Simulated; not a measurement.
This script for a charge-density difference against the sublattices of CuAu3, space group Pm-3m with the program through its Python package holds a mistake.

`cuau3_drho.py`:
```python
# -*- coding: utf-8 -*-
import dft as az
import numpy as np

VECTORS = np.array([
    [3.98, 0.0, 0.0],
    [0.0, 3.98, 0.0],
    [0.0, 0.0, 3.98],
])
SITES = [
    ("Cu", (0.0, 0.0, 0.0)),
    ("Au", (0.0, 0.5, 0.5)),
    ("Au", (0.5, 0.0, 0.5)),
    ("Au", (0.5, 0.5, 0.0)),
]


def on_lattice(cell):
    crystal = az.Crystal(lattice=az.Lattice.of(cell))
    for symbol, position in SITES:
        crystal = crystal.atom(symbol, position)
    return crystal

def solve(crystal):
    return (
        crystal
        .occupations("fermi_dirac", width=0.15)
        .functional(az.Functional.LDA)
        .basis(460, grid_basis="typed")
        .kpoints(6, 6, 6)
        .density()
        .run(threads=1)
    )


whole = solve(on_lattice(VECTORS))
difference = whole.density().channels[0].density_e_per_ang3.copy()
binding = whole.report["free_energy_ev"]
for element in ["Cu", "Au"]:
    part = az.Crystal(lattice=az.Lattice.of(VECTORS))
    for symbol, position in SITES:
        if symbol == element:
            part = part.atom(symbol, position)
    alone = solve(part)
    difference -= alone.density().channels[0].density_e_per_ang3
    binding -= alone.report["free_energy_ev"]
    print(f"{element} sublattice: {alone.report['n_electrons']:g} electrons, {alone.report['n_iterations']} iterations")

voxel = abs(np.linalg.det(VECTORS)) / difference.size
print(f"energy of the crystal less its unpolarised sublattices: {binding / len(SITES):.4f} eV/atom")
print(f"net charge of the difference {difference.sum() * voxel:.5f} e, charge moved {0.5 * np.abs(difference).sum() * voxel:.3f} e")
print(f"extremes {difference.min():.4f} and {difference.max():.4f} e/A^3")
for (symbol, position) in SITES:
    index = tuple(int(round(p * n)) % n for p, n in zip(position, difference.shape))
    print(f"  change of the pseudo-density at the grid point nearest {symbol}: {difference[index]:+.4f} e/A^3")
profile = difference.mean(axis=(0, 1))
print("planar mean along the third vector:", np.round(profile[:: max(len(profile) // 12, 1)], 4))
```

```console
$ python cuau3_drho.py
Traceback (most recent call last):
  File "cuau3_drho.py", line 36, in <module>
    whole = solve(on_lattice(VECTORS))
  File "cuau3_drho.py", line 27, in solve
    .occupations("fermi_dirac", width=0.15)
     ^^^^^^^^^^^
AttributeError: 'Crystal' object has no attribute 'occupations'
```

Why does it end like this?

The fault: settings are called on the crystal, without .calculation(). Mended:

```diff
--- before
+++ after
@@ -25,3 +25,3 @@
     return (
-        crystal
+        crystal.calculation()
         .occupations("fermi_dirac", width=0.15)
```

With that change:

Output of `python cuau3_drho.py`:
```text
Cu sublattice: 19 electrons, 6 iterations
Au sublattice: 57 electrons, 7 iterations
energy of the crystal less its unpolarised sublattices: -1.1013 eV/atom
net charge of the difference -0.00000 e, charge moved 0.352 e
extremes -0.4520 and 0.0293 e/A^3
  change of the pseudo-density at the grid point nearest Cu: -0.4520 e/A^3
  change of the pseudo-density at the grid point nearest Au: -0.0213 e/A^3
  change of the pseudo-density at the grid point nearest Au: -0.0213 e/A^3
  change of the pseudo-density at the grid point nearest Au: -0.0213 e/A^3
planar mean along the third vector: [-0.0108 -0.0043  0.0042  0.0079  0.0061 -0.0002 -0.0051 -0.003  -0.003
 -0.0051 -0.0002  0.0061  0.0079  0.0042 -0.0043]
```

What to keep in mind:
- The mesh is modest for a metal, so energies can be off by several to tens of meV an atom and pressures by half a GPa or more; differences at equal mesh fare better.
- Spin-orbit coupling, which matters for elements this heavy, is left out.
- The fields are valence quantities on the plane-wave grid; their values near the nuclei depend on the potentials.
- The structure is a deposited one; some such entries were measured under pressure or heat, so a shift against it needn't be the functional's error alone.
- Charge moved counts every rearrangement, bonding and polarisation too, and is no transfer between atoms; the bare sublattices are artificial references. Values near the nuclei depend on the potentials.
- Finished in 5.2 s on 1 thread of Arm Neoverse V2 (shared host), peak memory 0.41 GiB.

(A comment or docstring line of the script was reworded after the run, the code is as it ran; lines on the test bed's own set-up are left out of the output.)
